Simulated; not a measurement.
Rb2ZrF6 (started from an entry of an open crystallographic database) at its r2SCAN geometry, run at 3 levels of theory. Calculated for a static, non-magnetic cell.

The PBE+SOC input:
```yaml
crystal:
  lattice:
    - [6.1209826412, 0.0, 0.0]
    - [-3.0604913206, 5.3009264634, 0.0]
    - [0.0, 0.0, 4.7678075647]
  atoms:
    - { symbol: Rb, position: [0.3333333333, 0.6666666667, 0.6977228791] }
    - { symbol: Rb, position: [0.6666666667, 0.3333333333, 0.3022771209] }
    - { symbol: Zr, position: [0.0, 0.0, 0.0] }
    - { symbol: F, position: [0.1592731851, 0.8407268149, 0.2308987173] }
    - { symbol: F, position: [0.1592731851, 0.3185463701, 0.2308987173] }
    - { symbol: F, position: [0.6814536299, 0.8407268149, 0.2308987173] }
    - { symbol: F, position: [0.8407268149, 0.1592731851, 0.7691012827] }
    - { symbol: F, position: [0.3185463701, 0.1592731851, 0.7691012827] }
    - { symbol: F, position: [0.8407268149, 0.6814536299, 0.7691012827] }
kpoints:
  mp_grid: { grid: [6, 6, 6] }
  band_path:
    path:
      - [0.0, 0.0, 0.0]
      - [0.5, 0.0, 0.0]
      - [0.3333333333, 0.3333333333, 0.0]
      - [0.0, 0.0, 0.5]
      - [0.5, 0.0, 0.5]
      - [0.3333333333, 0.3333333333, 0.5]
      - [0.0, 0.28125, -0.322917]
    npoints: 1
hamiltonian:
  xc: pbe
scf:
  occupations: { method: fixed }
  n_extra_bands: 12
magnetization:
  noncollinear: true
  spin_orbit: true
output:
  forces: true
  stress: true
  eigenvalues: true
```

Main results, then, where recorded, the levels near the gap in eV from the Fermi energy (columns number the bands from 0), one row a point of the path (Γ, M, K, A, L, H, (0, 0.281, -0.323)):
```
Crystal: 9 atoms, lattice volume = 154.700 Å³
Symmetry: 12 space group operations + 12 with time reversal
Magnetic group: BNS 164.86 (UNI 1316)
```
```
Basis set: ecut = 420 eV, 2997 PW (Γ)
k-points: 34 of 216
SCF 1 converged in 9 iterations: F = -15584.571981 eV  dr2 = 1.92e-8
Free energy (F): -15584.571981 eV
Fermi energy:    1.756145 eV
--- Forces (eV/Å), atoms counted from 1 ---
  atom   1  Rb      0.00000      0.00000      0.00668
  atom   2  Rb      0.00000      0.00000    -0.00668
  atom   3  Zr      0.00000      0.00000      0.00000
  atom   4  F       0.10753    -0.06208      0.07672
  atom   5  F       0.00000      0.12416      0.07672
  atom   6  F     -0.10753    -0.06208      0.07672
  atom   7  F     -0.10753      0.06208    -0.07672
  atom   8  F       0.10753      0.06208    -0.07672
  atom   9  F       0.00000    -0.12416    -0.07672
--- Stress (GPa, compression-positive) ---
        2.657005       0.000000       0.000000
        0.000000       2.657005       0.000000
        0.000000       0.000000       2.637212
  P = ⅓ Tr σ = 2.6504 GPa (26.504 kbar)
```
```tsv
band_62	band_63	band_64	band_65	band_66	band_67	band_68	band_69	band_70	band_71	band_72	band_73	band_74	band_75	band_76	band_77
-0.260	-0.260	-0.101	-0.101	-0.099	-0.099	-0.073	-0.073	-0.009	-0.009	6.965	6.965	7.041	7.041	7.109	7.109
-0.356	-0.356	-0.233	-0.233	-0.181	-0.181	-0.157	-0.157	-0.079	-0.079	7.049	7.049	7.179	7.179	7.268	7.268
-0.582	-0.582	-0.173	-0.173	-0.167	-0.167	-0.154	-0.154	-0.123	-0.123	7.077	7.077	7.197	7.197	7.269	7.269
-0.248	-0.248	-0.239	-0.239	-0.179	-0.179	-0.055	-0.055	-0.036	-0.036	7.138	7.138	7.143	7.143	7.245	7.245
-0.346	-0.346	-0.276	-0.276	-0.191	-0.191	-0.174	-0.174	-0.038	-0.038	7.146	7.146	7.199	7.199	7.301	7.301
-0.322	-0.322	-0.271	-0.271	-0.266	-0.266	-0.101	-0.101	-0.091	-0.091	7.165	7.165	7.196	7.196	7.305	7.305
-0.396	-0.396	-0.349	-0.349	-0.194	-0.194	-0.098	-0.098	0.001	0.001	7.133	7.133	7.150	7.150	7.244	7.244
```

With PBE+SOC the valence top lies at k = (0, 0.281, -0.323) and the conduction bottom at Γ, 6.96 eV higher; the smallest vertical gap, at Γ, is 6.97 eV. Least and direct gap differ so little that the kind isn't settled.

Question: In the first input these blocks are replaced (the band path and keys that only write files left aside):
```yaml
hamiltonian:
  xc: r2scan
scf:
  occupations: { method: fixed }
  n_extra_bands: 6
```
(magnetization left out)
What comes out?

Answer:
```
Basis set: ecut = 500 eV, 3917 PW (Γ)
k-points: 34 of 216
SCF 1 converged in 7 iterations: F = -15625.249925 eV  dr2 = 9.41e-9
Free energy (F): -15625.249925 eV
Fermi energy:    1.162375 eV
--- Forces (eV/Å), atoms counted from 1 ---
  atom   1  Rb      0.00000      0.00000      0.00010
  atom   2  Rb      0.00000      0.00000    -0.00010
  atom   3  Zr      0.00000      0.00000      0.00000
  atom   4  F     -0.00095      0.00055    -0.00293
  atom   5  F       0.00000    -0.00110    -0.00293
  atom   6  F       0.00095      0.00055    -0.00293
  atom   7  F       0.00095    -0.00055      0.00293
  atom   8  F     -0.00095    -0.00055      0.00293
  atom   9  F       0.00000      0.00110      0.00293
--- Stress (GPa, compression-positive) ---
        0.047087       0.000000       0.000000
        0.000000       0.047087       0.000000
        0.000000       0.000000       0.016154
  P = ⅓ Tr σ = 0.0368 GPa (0.368 kbar)
```
```tsv
band_31	band_32	band_33	band_34	band_35	band_36	band_37	band_38
-0.288	-0.106	-0.082	-0.082	-0.009	7.618	7.714	7.714
-0.356	-0.223	-0.181	-0.158	-0.078	7.695	7.833	7.888
-0.593	-0.167	-0.158	-0.158	-0.124	7.721	7.870	7.870
-0.248	-0.248	-0.175	-0.045	-0.045	7.812	7.812	7.840
-0.339	-0.280	-0.190	-0.177	-0.038	7.810	7.857	7.913
-0.315	-0.270	-0.270	-0.096	-0.096	7.842	7.842	7.918
-0.391	-0.361	-0.189	-0.097	0.001	7.805	7.818	7.836
```
The r2SCAN gap is indirect, 7.62 eV (k = (0, 0.281, -0.323) to Γ), below the direct gap of 7.63 eV at Γ. Least and direct gap differ so little that the kind isn't settled. The mean stress is close to zero (0.04 GPa).

Question: Another run on the same cell gave
```
Basis set: ecut = 420 eV, 2997 PW (Γ)
k-points: 24 of 144
SCF 1 stopped early in 2 iterations: F = -15582.673779 eV  dr2 = 6.82e-5
SCF 2 stopped early in 7 iterations: F = -15589.083442 eV  dr2 = 3.08e-6
hybrid outer 1: dexx = +2.713e-2 eV, tail = 3.60e-5 eV
SCF 3 converged in 4 iterations: F = -15589.083701 eV  dr2 = 7.70e-10
hybrid outer 2: dexx = +1.094e-6 eV, tail = 1.94e-8 eV, Δε = 2.09e-3 eV, ΔF = 2.26e-2 eV/Å
SCF 4 converged in 2 iterations: F = -15589.083702 eV  dr2 = 1.27e-10
hybrid outer 3: dexx = +6.419e-10 eV, tail = 3.17e-10 eV, Δε = 4.72e-5 eV, ΔF = 2.73e-4 eV/Å
Free energy (F): -15589.083702 eV
Fermi energy:    0.106122 eV
--- Forces (eV/Å), atoms counted from 1 ---
  atom   1  Rb      0.00000      0.00000    -0.01723
  atom   2  Rb      0.00000      0.00000      0.01723
  atom   3  Zr      0.00000      0.00000      0.00000
  atom   4  F     -0.15774      0.09107    -0.13172
  atom   5  F       0.00000    -0.18215    -0.13172
  atom   6  F       0.15774      0.09107    -0.13172
  atom   7  F       0.15774    -0.09107      0.13172
  atom   8  F     -0.15774    -0.09107      0.13172
  atom   9  F       0.00000      0.18215      0.13172
--- Stress (GPa, compression-positive) ---
        0.481524       0.000000       0.000000
        0.000000       0.481524       0.000000
        0.000000       0.000000       0.505704
  P = ⅓ Tr σ = 0.4896 GPa (4.896 kbar)
```
```tsv
band_31	band_32	band_33	band_34	band_35	band_36	band_37	band_38
-0.278	-0.095	-0.079	-0.079	0.000	9.145	9.241	9.241
-0.351	-0.225	-0.180	-0.156	-0.075	9.238	9.377	9.436
-0.590	-0.167	-0.160	-0.160	-0.118	9.269	9.417	9.417
-0.252	-0.252	-0.174	-0.042	-0.042	9.357	9.357	9.392
-0.338	-0.286	-0.193	-0.181	-0.034	9.355	9.402	9.472
-0.313	-0.276	-0.276	-0.096	-0.096	9.387	9.387	9.477
-0.398	-0.361	-0.186	-0.096	0.005	9.352	9.358	9.386
```
Which level of theory and mesh gave it?

Answer: It is HSE06, judged by the exchange loop and the size of the gap (a near hybrid could fit too), on 6×6×4; the blocks that differ from the first input, but for the band path:
```yaml
kpoints:
  mp_grid: { grid: [6, 6, 4] }
hamiltonian:
  xc: hse06
scf:
  occupations: { method: fixed }
  n_extra_bands: 6
```
(magnetization left out)
The HSE06 gap is indirect, 9.140 eV (k = (0, 0.281, -0.323) to Γ), below the direct gap of 9.145 eV at Γ. Least and direct gap differ so little that the kind isn't settled. With the atoms held, the mean pressure is +0.5 GPa (compression positive). (The program warns that its thresholds are loose for a hybrid's stress.)

Small level splittings and stresses of the hybrids carry the error of their coarser meshes.

Totals of different functionals, or with and without spin-orbit coupling, can't be compared.

Only the levels marked +SOC include spin-orbit coupling.

The meshes of the hybrids are coarse, so their gaps aren't converged to the digits shown.

Timing: 6 timed runs behind this (inputs of 9 atoms) needed 4.2 to 69 s of wall time each (median 26 s), on 2 threads of AMD EPYC 7R13 (Zen 3), plus one NVIDIA H100 GPU for 2 of the runs. For example: PBE band structure, 9.6 s on 2 threads; r2SCAN single point, 10 s on 2 threads; r2SCAN relaxation, 42 s on 2 threads; PBE relaxation, 42 s on 2 threads; HSE06 single point, 69 s on one NVIDIA H100 GPU, with 2 threads. Each time covers all that its run computed. The hosts were shared with other jobs. The program was a development build.
